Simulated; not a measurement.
Runs of the program on MgS3. Symmetry: Pmm2, No. 25, orthorhombic system. Conventional cell: a = 4.231 Å, b = 4.830 Å, c = 3.664 Å, α = 90.00°, β = 90.00°, γ = 90.00°. S (site symmetry mm2) has 2 S at 2.44 Å and 2 Mg at 2.69 Å as nearest neighbours. Around S (site symmetry mm2) lie 2 S at 2.25 Å and 2 Mg at 2.56 Å. Around S (site symmetry mm2) lie 4 S at 2.25 to 2.44 Å. Mg (site symmetry mm2) has 6 S at 2.56 to 2.91 Å as nearest neighbours. The cell comes from a database or a generator and needn't be the stable form of this composition.

```csv
task,level,cell,k mesh,points for each segment of the path,mesh quality,gap on the mesh (eV),pressure (GPa),relaxed volume (Å³/atom),largest force (eV/Å)
relaxation of cell and atoms,PBE0,relaxed,4 × 4 × 4,-,coarse,3.50,0.0,(c),-
relaxation of cell and atoms,HSE06,relaxed,4 × 4 × 4,-,coarse,(a),0.0,18.33,-
band structure,HSE06,as given,4 × 4 × 6,4,not flagged,2.11,(b),-,0.59
single point,PBE0,as given,4 × 4 × 6,-,not flagged,2.74,-1.7,-,0.59
```

Alike in all rows: potentials or basis built-in PAW; no spin polarisation; cutoff (eV) 420; smearing fermi-dirac 0.05 eV.

**Question.** Fill in the values left out.

**Answer.** (a) 2.84; (b) -1.6; (c) 18.31.

Caveats: some runs use coarse meshes; the PAW data sets come from PBE, with cores solved anew for the run's functional, which leaves a small shift of forces and pressure; the plane-wave basis is chosen anew once the cell has moved, so the energies of steps on either side of that aren't comparable (some runs); the thresholds are loose for stress (some runs).

A k mesh can miss the band edges.

Wall time of the runs with 4 atoms in the input: PBE0 single point, 20 s; HSE06 band structure, 66 s; PBE0 cell relaxation, 1.8 min; HSE06 cell relaxation, 1.9 min. They ran on one NVIDIA H100 GPU, with 2 threads of AMD EPYC 7R13 (Zen 3). Each time covers all that its run computed. The hosts were shared with other jobs. The program was a development build.
